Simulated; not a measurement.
# Ni₃Sn: a faulty run and its cure

Someone meant to compute Ni₃Sn with PBE, plane waves and PAW and wrote this input.

```yaml
crystal:
  lattice:
    - [4.22470335, 0.0, 0.0]
    - [0.0, 5.27822197, 0.0]
    - [0.0, 0.0, 4.4973683]
  atoms:
    - { symbol: Ni, position: [0.5, 0.74814595, 0.83104506] }
    - { symbol: Ni, position: [0.5, 0.25185405, 0.83104506] }
    - { symbol: Ni, position: [0.0, 0.75185405, 0.16895494] }
    - { symbol: Ni, position: [0.0, 0.24814595, 0.16895494] }
    - { symbol: Ni, position: [0.0, 0.5, 0.69570259] }
    - { symbol: Ni, position: [0.5, 0.0, 0.30429741] }
    - { symbol: Sn, position: [0.5, 0.5, 0.32969023] }
    - { symbol: Sn, position: [0.0, 0.0, 0.67030977] }
basis:
  ecutwfc: 420
kpoints:
  mp_grid: { grid: [8, 8, 8] }
hamiltonian:
  xc: pbe
scf:
  occupations: { method: gaussian, width: 0.1 }
  max_iter: 2
  convergence: { accept_max_iter: true }
  initial_density: { chi_scale: 0, normalization: atom }
output:
  forces: true
  stress: true
  eigenvalues: true
```

Command:

```bash
dft run input.yaml --threads 2 --pin off --max-ram 5120MiB --backend cpu --events-out ev --progress --plain --runs-dir out
```

From the log (HF is the Harris–Foulkes energy, dr2 the density residual in eV):

```text
Warning: output.stress: scf.convergence.accept_max_iter lets an SCF close with its threshold on dr2 unmet. What such a close leaves in the stress no threshold then bounds, and a free energy that looks settled does not show it. To mend it, remove scf.convergence.accept_max_iter
Pseudopotential: Ni, paw, valence charge 18, recommended cutoff 420 eV (normal)
Pseudopotential: Sn, paw, valence charge 14, recommended cutoff 420 eV (normal)
Crystal: 8 atoms, lattice volume = 100.286 Å³
Basis set: ecut = 420 eV, 1981 PW (Γ), exchange–correlation on 60×72×64 points (8 copies of the dense FFT grid, shifted against one another)
Bands: 82, of which v1, the nominal top of the filled ones, is band 68 counted from 1 (67 counted from 0)
Symmetry: 8 space group operations
Space group: Pmmn (ITA 59), of the structure as read, at distance tolerance 4.6e-5 Å
k-points: 125 of 512
Initial density: superposition of atomic densities
SCF iter   1: HF=-47091.014636 eV  Δρ=1.44e-1  dr2=1.79e1
SCF iter   2: F=-47085.719839 eV  HF=-47089.089053 eV  Δρ=5.45e-2  dr2=4.15e0
stopped at the declared iteration budget: scf.max_iter = 2 spent with dr2 = 4.1e0 eV against the standard gate 1.0e-7 eV (scf.convergence.accept_max_iter; the run is reported unconverged — every observable carries the unconverged density's error)
SCF 1 stopped at its iteration budget after 2 iterations (unconverged): F = -47085.719839 eV  dr2 = 4.15e0
SCF stopped at the declared iteration budget after 2 iterations (unconverged)
Free energy (F): -47085.719839 eV
E sigma→0 (E₀):  -47085.709881 eV
Entropy (-TS):   -0.019916 eV (-2.490 meV/atom)
Fermi energy:    17.748053 eV
--- Forces (eV/Å), atoms counted from 1 ---
  atom   1  Ni     0.00000000    -0.06696705     0.33637069
  atom   2  Ni    -0.00000000     0.06696705     0.33637069
  atom   3  Ni     0.00000000     0.06696705    -0.33637069
  atom   4  Ni     0.00000000    -0.06696705    -0.33637069
  atom   5  Ni     0.00000000     0.00000000     0.48014129
  atom   6  Ni     0.00000000     0.00000000    -0.48014129
  atom   7  Sn     0.00000000     0.00000000    -0.04449490
  atom   8  Sn     0.00000000     0.00000000     0.04449490
--- Stress (GPa, compression-positive) ---
       12.434059       0.000000       0.000000
        0.000000      11.742355       0.000000
        0.000000       0.000000      10.312860
  P = ⅓ Tr σ = 11.4964 GPa (114.964 kbar)
```

Question: Which fault does the input hold?
A. A key that the program doesn't know
B. A Hubbard U on a shell that the atom lacks
C. A relaxation cut at too few steps
D. Two atoms' positions swapped
E. An unconverged density accepted at the iteration limit

Answer: E. The numbers come from a density that isn't self-consistent. The cure is a higher limit and no acceptance.

Fix (which also takes the starting density of the reference run):

```diff
 scf:
-  max_iter: 2
-  convergence: { accept_max_iter: true }
-  initial_density: { chi_scale: 0, normalization: atom }
```

With the mended input the run converges and gives no gap, a pressure of 6.73 GPa.

The mended run took 43 s on 2 threads of Intel(R) Xeon(R) Processor @ 2.70GHz, on a shared host, peak memory 0.95 GiB.